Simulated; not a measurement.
# SiC (Moissanite 6H): further runs on the relaxed cell

One table from this session's results is given with a row withheld; the runs are named, their logs left out.

The COD entry's cell or inner coordinates are ideal or old and differ from later refinements, so a difference from it is no clean test against experiment.

Program: an electronic-structure code. Level of theory: DFT PBE, scalar-relativistic, plane waves, PAW. These are calculated values, not measurements.

1 further run of the same task is left out (set aside as unsound or not needed).

## The structure to begin with

It takes space group P6_3mc (No. 186, hexagonal). Conventional cell: a = 3.095 Å, b = 3.095 Å, c = 15.186 Å, α = 90.00°, β = 90.00°, γ = 120.00°. Si (site symmetry 3m) is surrounded by 4 C at 1.90 Å. Around Si (site symmetry 3m) lie 4 C at 1.89 to 1.90 Å. C (site symmetry 3m) has 4 Si at 1.89 to 1.90 Å as nearest neighbours. C (site symmetry 3m) has 4 Si at 1.90 Å as nearest neighbours.

As a file:

```
CELL_PARAMETERS angstrom
3.09500 0.00000 0.00000
-1.54750 2.68035 0.00000
0.00000 0.00000 15.18644
ATOMIC_POSITIONS crystal
Si 0.00000 0.00000 0.12504
Si 0.00000 0.00000 0.62504
Si 0.33333 0.66667 0.29182
Si 0.66667 0.33333 0.79182
Si 0.33333 0.66667 0.95831
Si 0.66667 0.33333 0.45831
C 0.00000 0.00000 0.99969
C 0.00000 0.00000 0.49969
C 0.33333 0.66667 0.16683
C 0.66667 0.33333 0.66683
C 0.33333 0.66667 0.83332
C 0.66667 0.33333 0.33332
```

It is the result of an earlier relaxation at this level (volume 10.50 Å³/atom; gap on the mesh: 2.03 eV).

The first run:

The input, input.yaml:

```yaml
crystal:
  lattice:
    - [3.0637333288, 0.0, 0.0]
    - [-1.5318666644, 2.6532708932, 0.0]
    - [0.0, 0.0, 15.0330310975]
  atoms:
    - { symbol: Si, position: [0.0, 0.0, 0.1250399221] }
    - { symbol: Si, position: [0.0, 0.0, 0.6250399221] }
    - { symbol: Si, position: [0.3333333333, 0.6666666667, 0.2918177992] }
    - { symbol: Si, position: [0.6666666667, 0.3333333333, 0.7918177992] }
    - { symbol: Si, position: [0.3333333333, 0.6666666667, 0.9583095063] }
    - { symbol: Si, position: [0.6666666667, 0.3333333333, 0.4583095063] }
    - { symbol: C, position: [0.0, 0.0, -0.0003123163] }
    - { symbol: C, position: [0.0, 0.0, 0.4996876837] }
    - { symbol: C, position: [0.3333333333, 0.6666666667, 0.1668296831] }
    - { symbol: C, position: [0.6666666667, 0.3333333333, 0.6668296831] }
    - { symbol: C, position: [0.3333333333, 0.6666666667, 0.8333154056] }
    - { symbol: C, position: [0.6666666667, 0.3333333333, 0.3333154056] }
basis:
  ecutwfc: 420
kpoints:
  mp_grid: { grid: [12, 12, 2] }
hamiltonian:
  xc: pbe
scf:
  occupations: { method: gaussian, width: 0.02 }
output:
  forces: true
  stress: true
  eigenvalues: true
relax:
  adjacent_minimum: "off"
  f_tol: 0.01
  max_steps: 30
  cell: { stress_tol: 0.1, fix: [volume] }
```

Started as:

```
> dft run input.yaml --threads 4 --pin off --max-ram 10240MiB --backend cpu --events-out ev --progress --plain --runs-dir out
```

Steps of the session up to this table: The cell scaled to 0.97 of its volume; The cell scaled to 1.03 of its volume; Point at V/V0 = 0.94; Point at V/V0 = 1.06; Volume × 0.91; Point at V/V0 = 1.10; The cell scaled to 0.88 of its volume.

One table of the session follows, with a row left open; its other results are not shown here.

It belongs to the step «Energy against volume». 

| volume (Å³/atom) | energy above the lowest point (meV/atom) | pressure (GPa) | gap on the mesh (eV) |
| --- | --- | --- | --- |
| 9.239 | 123.7 | 34.88 | 1.99 |
| 9.554 | 65.9 | 24.14 | 2.00 |
| 9.869 | ? | ? | ? |
| 10.184 | 6.6 | 6.89 | 2.02 |
| 10.498 | 0.0 | 0.00 | 2.03 |
| 10.813 | 6.0 | -5.94 | 2.04 |
| 11.128 | 22.8 | -11.06 | 2.04 |
| 11.548 | 59.5 | -16.79 | 2.05 |

**Question.** Estimate the row for volume (Å³/atom) = 9.869.

Worked estimate for «energy above the lowest point (meV/atom)». A straight line through the neighbours (9.554, 65.9) and (10.184, 6.6) gives 65.9 + (6.6 − 65.9) × (9.869 − 9.554) / (10.184 − 9.554) = 36.2; a parabola fitted to 4 rows on both sides gives 27.7.

**Answer.** energy above the lowest point (meV/atom): 27.8; pressure (GPa): 14.88; gap on the mesh (eV): 2.02. In «energy above the lowest point (meV/atom)» the line misses by +8.4 and the parabola by -0.1.

Wall times with 12 atoms in the input, where recorded: PBE fixed-volume relaxation (7 runs), 18 to 29 s each on 4 threads of Intel Xeon at 2.5 GHz (Skylake/Cascade Lake); PBE cell relaxation, 26 s on 4 threads of Arm Neoverse V2. The times give a sense of scale, and aren't a controlled comparison. The hosts were shared with other jobs. The program was a development build.
